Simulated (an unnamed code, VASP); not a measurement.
## One calculation of TiO, two programs

File INCAR:

```
PREC = Accurate
ENCUT = 520
EDIFF = 1E-7
ISMEAR = -1
SIGMA = 0.05
LREAL = False
LASPH = True
NELM = 60
ALGO = Normal
ISIF = 2
LWAVE = False
LCHARG = True
GGA = PS
LELF = True
LVHAR = True
NBANDS = 26
```

The input KPOINTS:

```
Automatic mesh
0
Gamma
  11 11 5
```

Contents of POSCAR:

```
TiO
1.0
    2.8516080131      0.0000000000      0.0000000000
   -1.4258040066      2.4695649810      0.0000000000
    0.0000000000      0.0000000000      5.5675030000
Ti O
2 2
Direct
    0.6718930000      0.3179450000      0.7526640000
    0.3293050000      0.6589260000      0.2592690000
    0.0023760000      0.0032410000      0.4977840000
   -0.0043610000     -0.0149000000      0.0025760000
```

Contents of input.yaml:

```yaml
crystal:
  lattice:
    - [2.8516080131, 0.0, 0.0]
    - [-1.4258040066, 2.469564981, 0.0]
    - [0.0, 0.0, 5.567503]
  atoms:
    - { symbol: Ti, position: [0.671893, 0.317945, 0.752664] }
    - { symbol: Ti, position: [0.329305, 0.658926, 0.259269] }
    - { symbol: O, position: [0.002376, 0.003241, 0.497784] }
    - { symbol: O, position: [-0.004361, -0.0149, 0.002576] }
hamiltonian:
  xc: pbesol
  pseudopotentials: { kind: paw }
kpoints:
  mp_grid: { grid: [11, 11, 5] }
scf:
  occupations: { method: fermi_dirac, width: 0.05 }
output:
  forces: true
  stress: true
  eigenvalues: true
```

Change from the starting cell: atoms moved at random, drawn with an rms of 0.05 Å.

Alike in both runs: task single point; functional PBEsol; k mesh 11 × 11 × 5; occupations fermi-dirac, width 0.05 eV; no spin polarisation.

```csv
,VASP,unnamed code
version,VASP 6.6.1,unnamed code
potentials or method,"VASP PAW PBE potentials, release 64 (Ti_sv, O)",unnamed-code PAW
plane-wave cutoff (eV),520,420
valence electrons in the cell,36,36
```

|  | VASP | unnamed code | unnamed code less VASP |
| --- | --- | --- | --- |
| gap on the k mesh at the Fermi level (eV) | none | none | - |
| pressure (GPa) | -8.9 | -9.6 | -0.66 |
| largest component of the traceless stress (GPa) | 1.94 | 2.02 | +0.076 |
| rms of the force components (eV/Å) | 0.326 | 0.322 | -0.0039 |

Atom by atom the forces differ by 0.004 eV/Å (rms over components). A gap of «none» marks a metal or a gap that the smearing closes.

Caveats: semilocal functionals often make such compounds metallic where correlation or magnetic order opens a gap, which also shifts bond lengths; the PAW data sets were made with another functional, which shifts forces and pressure a little (VASP); the pressure holds a Pulay correction of +0.7 GPa for the finite cutoff (unnamed code); the PAW data sets come from PBE, with cores solved anew for the run's functional, which leaves a small shift of forces and pressure (unnamed code).

Time and hardware:

|  | VASP | unnamed code |
| --- | --- | --- |
| wall time | not given | 22 s |
| run on | 1 core | 1 thread |
| processor | Intel Xeon Platinum 8488C (Sapphire Rapids) | Intel Xeon at 2.3 GHz |
| launch command | `mpirun -np 1 vasp_std > vasp.out` | `dft run input.yaml --threads 1 --pin off --max-ram 3584MiB --backend cpu --events-out ev --progress --plain --runs-dir out` |

Each run was timed once on a host shared with other jobs, which can slow it. A time includes anything else that the run computed. The unnamed code was a development build.
